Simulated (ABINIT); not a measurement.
# GaAs (Pmm2) in ABINIT: a series of runs, part 2 of 2

ABINIT 10.8.3 (patched build). The steps go on from the part before.

**3. Single point, SCAN**

Contents of run.abi:

```
pp_dirpath "./"
pseudos "As.GGA_PBE-JTH.xml, Ga.GGA_PBE-JTH.xml"

acell 5.0551364361 9.9578702397 5.3329960963
rprim
     1.0000000000     0.0000000000     0.0000000000
     0.0000000000     1.0000000000     0.0000000000
     0.0000000000     0.0000000000     1.0000000000
ntypat 2
znucl 33 31
natom 2
typat 1 2
xred
     0.0000000000     0.0000000000     0.0006130000
     0.0000000000     0.5000000000     0.6493870000
chkprim 0
chksymtnons 0
tolsym 1.0e-6

ecut 544.227725 eV
pawecutdg 40.0

kptopt 1
ngkpt 10 5 9
nshiftk 1
shiftk 0.0 0.0 0.0

ixc -263267
usekden 1
pawxcdev 0

nband 18
occopt 3
tsmear 0.05 eV

nstep 100
tolvrs 1.0e-7

iomode 3
prtwf 0
prtden 0
prteig 0
prtebands 0
enunit 2
```

Potentials or basis: JTH PAW PBE v2.0.

Command:

```sh
$ abinit run.abi > log 2>&1
```

It converged, with:

| Property | Result |
| --- | --- |
| Free energy | -4875.0192 eV |
| Pressure | -3.4 GPa |
| Largest force | 0.133 eV/Å |
| Band gap on the k mesh | none (metal or under the smearing width) |
| Valence electrons inside the program's atomic spheres | As 12.54; Ga 11.00 |

Forces in eV/Å, atoms in the order of the input:
```
As   0.000  0.000 -0.133
Ga   0.000  0.000  0.133
```

Stress tensor (GPa, compression positive):
```
-4.93  0.00  0.00
 0.00 -1.94  0.00
 0.00  0.00 -3.35
```

Levels at points of the mesh, in eV from the Fermi level:
```csv
k point,band 12,band 13,band 14,band 15,band 16,band 17
"(0.00, 0.00, 0.00)",-8.04,-5.70,4.04,5.85,7.28,8.13
"(0.50, 0.00, 0.00)",-6.18,-3.26,-2.55,-1.69,3.93,6.60
```

Caveat: totals of a meta-GGA on PAW files have another zero than those of a GGA; the PAW data sets were made with another functional, which shifts forces and pressure a little.

**4. Single point, revPBE**

Changes to run.abi since step 3:

```diff
@@ -21,2 +21,3 @@
 pawecutdg 40.0
+pawxcdev 0
 
@@ -27,5 +28,3 @@
 
-ixc -263267
-usekden 1
-pawxcdev 0
+ixc 14
 
@@ -36,3 +35,3 @@
 nstep 100
-tolvrs 1.0e-7
+tolvrs 1.0e-9
```

Command:

```sh
$ abinit run.abi > log 2>&1
```

It converged, with:

```
Free energy                                           : -5247.1219 eV
Pressure                                              : 1.2 GPa
Largest force                                         : 0.053 eV/Å
Band gap on the k mesh                                : none (metal or under the smearing width)
Valence electrons inside the program's atomic spheres : As 12.54; Ga 10.98
```

Forces on the atoms (eV/Å):
```
As   0.000  0.000 -0.053
Ga   0.000  0.000  0.053
```

Stress tensor (GPa, compression positive):
```
-0.14  0.00  0.00
 0.00  1.93  0.00
 0.00  0.00  1.89
```

Levels at points of the mesh, in eV from the Fermi level:
| k point | band 12 | band 13 | band 14 | band 15 | band 16 | band 17 |
| --- | --- | --- | --- | --- | --- | --- |
| (0.00, 0.00, 0.00) | -7.65 | -5.45 | 3.86 | 5.62 | 7.03 | 7.82 |
| (0.50, 0.00, 0.00) | -6.04 | -3.02 | -2.36 | -1.63 | 3.57 | 6.32 |

Caveat: the PAW data sets were made with another functional, which shifts forces and pressure a little.

**5. Single point, PW91**

Changes to run.abi since step 4:

```diff
@@ -28,3 +28,3 @@
 
-ixc 14
+ixc -109134
```

Potentials or basis: JTH PAW PBE v2.0.

Command:

```sh
$ abinit run.abi > log 2>&1
```

run.abo:

```text
.Version 10.8.3 of ABINIT
 Symmetries : space group Pm m 2 (# 25); Bravais oP (primitive ortho.)
================================================================================
 Values of the parameters that define the memory need of the present run
     intxc =       0    ionmov =       0      iscf =      17    lmnmax =      18
     lnmax =       6     mgfft =      45  mpssoang =       3    mqgrid =    3001
     natom =       2  nloc_mem =       2    nspden =       1   nspinor =       1
    nsppol =       1      nsym =       4    n1xccc =       1    ntypat =       2
    occopt =       3   xclevel =       2
       mpw =        1162          nfft =       25920          nkpt =          90
 PAW method is used; the additional fine FFT grid is defined by:
   mgfftf=        60    nfftf =     57600
================================================================================
================================================================================

[... 245 lines left out ...]

 Cartesian components of stress tensor (hartree/bohr^3)
  sigma(1 1)=  4.38280209E-05  sigma(3 2)=  0.00000000E+00
  sigma(2 2)= -3.18468467E-05  sigma(3 1)=  0.00000000E+00
  sigma(3 3)= -2.72273280E-05  sigma(2 1)=  0.00000000E+00

-Cartesian components of stress tensor (GPa)         [Pressure=  1.4952E-01 GPa]
- sigma(1 1)=  1.28946489E+00  sigma(3 2)=  0.00000000E+00
- sigma(2 2)= -9.36966578E-01  sigma(3 1)=  0.00000000E+00
- sigma(3 3)= -8.01055646E-01  sigma(2 1)=  0.00000000E+00

== END DATASET(S) ==============================================================
================================================================================

 -outvars: echo values of variables after computation  --------
            acell      5.0551364361E+00  9.9578702397E+00  5.3329960963E+00 Bohr
           etotal     -1.9313783497E+02
            fcart     -0.0000000000E+00 -0.0000000000E+00 -1.3423139314E-03
                      -0.0000000000E+00 -0.0000000000E+00  1.3423139314E-03
           strten      4.3828020859E-05 -3.1846846689E-05 -2.7227328012E-05
                       0.0000000000E+00  0.0000000000E+00  0.0000000000E+00
           xangst      0.0000000000E+00  0.0000000000E+00  1.7299472988E-03
                       0.0000000000E+00  2.6347389982E+00  1.8326350515E+00
             xred      0.0000000000E+00  0.0000000000E+00  6.1300000000E-04
                       0.0000000000E+00  5.0000000000E-01  6.4938700000E-01
 Calculation completed.
```

What came out:

| Property | Result |
| --- | --- |
| Free energy | -5255.5482 eV |
| Pressure | 0.1 GPa |
| Largest force | 0.069 eV/Å |
| Band gap on the k mesh | none (metal or under the smearing width) |
| Valence electrons inside the program's atomic spheres | As 12.55; Ga 11.00 |

Forces on the atoms (eV/Å):
```
As   0.000  0.000 -0.069
Ga   0.000  0.000  0.069
```

Stress tensor (GPa, compression positive):
```
-1.29  0.00  0.00
 0.00  0.94  0.00
 0.00  0.00  0.80
```

Levels at points of the mesh, in eV from the Fermi level:
```csv
k point,band 12,band 13,band 14,band 15,band 16,band 17
"(0.00, 0.00, 0.00)",-7.68,-5.41,3.84,5.60,6.98,7.84
"(0.50, 0.00, 0.00)",-5.99,-3.10,-2.34,-1.61,3.66,6.27
```

Caveat: the PAW data sets were made with another functional, which shifts forces and pressure a little.

**6. Single point, WC**

Changes to run.abi since step 5:

```diff
@@ -28,3 +28,3 @@
 
-ixc -109134
+ixc 23
```

Potentials or basis: JTH PAW PBE v2.0.

Command:

```sh
$ abinit run.abi > log 2>&1
```

Results (log left out):

| Quantity | Value |
| --- | --- |
| Free energy | -5252.9723 eV |
| Pressure | -3.1 GPa |
| Largest force | 0.075 eV/Å |
| Band gap on the k mesh | none (metal or under the smearing width) |
| Valence electrons inside the program's atomic spheres | As 12.54; Ga 10.99 |

Forces on the atoms (eV/Å):
```
As   0.000  0.000 -0.075
Ga   0.000  0.000  0.075
```

Stress tensor (GPa, compression positive):
```
-4.55  0.00  0.00
 0.00 -2.26  0.00
 0.00  0.00 -2.44
```

Levels at points of the mesh, in eV from the Fermi level:
| k point | band 12 | band 13 | band 14 | band 15 | band 16 | band 17 |
| --- | --- | --- | --- | --- | --- | --- |
| (0.00, 0.00, 0.00) | -7.68 | -5.44 | 3.84 | 5.60 | 6.98 | 7.82 |
| (0.50, 0.00, 0.00) | -6.02 | -3.09 | -2.34 | -1.61 | 3.58 | 6.28 |

Caveat: the PAW data sets were made with another functional, which shifts forces and pressure a little.

**7. Summary**

```csv
level,gap on the mesh (eV),pressure (GPa),largest force (eV/Å)
r2SCAN,none,-2.3,0.14
SCAN,none,-3.4,0.13
revPBE,none,1.2,0.05
PW91,none,0.1,0.07
WC,none,-3.1,0.07
```

Alike in all rows: task single point; potentials or basis JTH PAW PBE v2.0; no spin polarisation; cell as given; k mesh 10 × 5 × 9; cutoff (eV) 544; smearing fermi-dirac 0.05 eV.

Every run on the cell as given and a fine mesh finds a metal. The pressure there spans -3.4 GPa (SCAN) to 1.2 GPa (revPBE); a positive pressure means that this level wants a larger cell, a negative one a smaller.

Caveats: the PAW data sets were made with another functional, which shifts forces and pressure a little; totals of a meta-GGA on PAW files have another zero than those of a GGA (some runs).

Absolute energies hang on the potentials; compare differences alone.
